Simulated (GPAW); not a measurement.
Runs of GPAW 26.7.0 on CrB2. Symmetry: P6/mmm, No. 191, hexagonal system. Conventional cell: a = 2.970 Å, b = 2.970 Å, c = 3.070 Å, α = 90.00°, β = 90.00°, γ = 120.00°. Around Cr (site symmetry 6/mmm) lie 12 B at 2.30 Å. B (site symmetry -6m2) has 3 B at 1.71 Å as nearest neighbours. 

```tsv
task	level	U	cell	k mesh	band path	band points	optimizer	fmax	max steps	gap on the mesh (eV)	pressure (GPa)	moment (μB)	relaxed volume (Å³/atom)
band structure	PBEsol+U	Cr d U = 2 eV	as given	8 × 8 × 6	GMKGALHA,LM,KH	60	-	-	-	-	4.4	2.22	-
relaxation of cell and atoms	PBEsol	-	relaxed	7 × 7 × 6	-	-	BFGS	0.02 eV/Å	60	none	0.0	0.93	7.49
relaxation of cell and atoms	PBEsol+D4	-	relaxed	7 × 7 × 6	-	-	BFGS	0.02 eV/Å	60	none	-0.1	0.87	7.36
relaxation of cell and atoms	PBEsol+D3(BJ)+ATM	-	relaxed	7 × 7 × 6	-	-	BFGS	0.02 eV/Å	60	none	-0.1	0.88	7.37
single point	PBEsol	-	as given	10 × 10 × 9	-	-	-	-	-	none	(b)	1.23	-
relaxation of cell and atoms	PBEsol+D3	-	relaxed	7 × 7 × 6	-	-	BFGS	0.02 eV/Å	60	none	-0.1	0.87	(a)
band structure	PBEsol+U	Cr d U = 6 eV	as given	8 × 8 × 6	GMKGALHA,LM,KH	60	-	-	-	-	28.0	2.96	-
```

Alike in all rows: potentials or basis PAW data sets generated in the run's folder for this functional, pw; spin collinear, ferromagnetic start; cutoff (eV) 800; smearing fermi-dirac 0.05 eV.

Question: Fill in the values left out.

Answer: (a) 7.34; (b) -9.5.

Caveats: a cell with one magnetic atom can't hold antiferromagnetic order, which such compounds often take; each step starts from the last one's moments, so a moment once lost doesn't come back (some runs); the real-space grid changes only in steps as the cell moves (some runs); pairwise dispersion overbinds metals, which lowers pressure and volume (some runs); the U is typed as a test and isn't derived for this compound (some runs); the pressure on the cell as given is tens of GPa (some runs).

A k mesh can miss the band edges.

A gap of «none» marks a metal or a gap under the smearing width.

Not every run made on this cell is shown here.

Cost: 7 timed runs behind this (inputs of 3 atoms) took 37 s to 6.6 min of wall time each (median 1.9 min), on one thread of various Arm Neoverse and Intel Xeon processors. For example: PBEsol single point, 37 s; PBEsol+U band structure (2 runs), 57 to 58 s each; PBEsol cell relaxation, 1.9 min; PBEsol+D3 cell relaxation, 2.4 min; PBEsol+D4 cell relaxation, 6.6 min. This isn't a like-for-like benchmark. The hosts were shared with other jobs.
